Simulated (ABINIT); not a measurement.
LaTe:

```xyz
2
Lattice="0.0000 3.2180 3.2180 3.2180 0.0000 3.2180 3.2180 3.2180 0.0000" Properties=species:S:1:pos:R:3 pbc="T T T"
La    0.0000    0.0000    0.0000
Te    3.2180    3.2180    3.2180
```

Base run:

| Property | Result |
| --- | --- |
| Program | ABINIT 10.8.3 (patched build) |
| Functional | AM05 |
| Potentials or basis | JTH PAW PBE v2.0 |
| Cutoff | 544 eV |
| k mesh | 7 × 7 × 7 |
| Occupations | fermi-dirac, width 0.05 eV |
| Spin | no spin polarisation |

Its results: band gap on the k mesh none (metal or under the smearing width); pressure -0.9 GPa.

Q: After a change of settings the same cell gave: band gap on the k mesh none (metal or under the smearing width); pressure 2.5 GPa. Which change was it?
A. functional from AM05 to PBEsol; k mesh from 7 × 7 × 7 to 9 × 9 × 9
B. functional from AM05 to PBEsol
C. functional from AM05 to revPBE
D. functional from AM05 to WC

A: C.

revPBE binds less tightly than AM05, so the same cell stands under more pressure.

Caveats: the PAW data sets were made with another functional, which shifts forces and pressure a little; spin-orbit coupling is left out, which moves the levels of the heavy elements.

Runs at the PBE level aren't shown here.

Cost: 6 timed runs behind this (inputs of 2 atoms) took 44 s to 2.3 min of wall time each (median 1.7 min), on one thread of Arm Neoverse V1. Of these: PBEsol single point, 44 s; WC band structure, 94 s; AM05 band structure, 98 s; PBEsol band structure, 2.3 min; revPBE band structure, 2.3 min. Each time covers all that its run computed. The hosts were shared, so the times are rough.
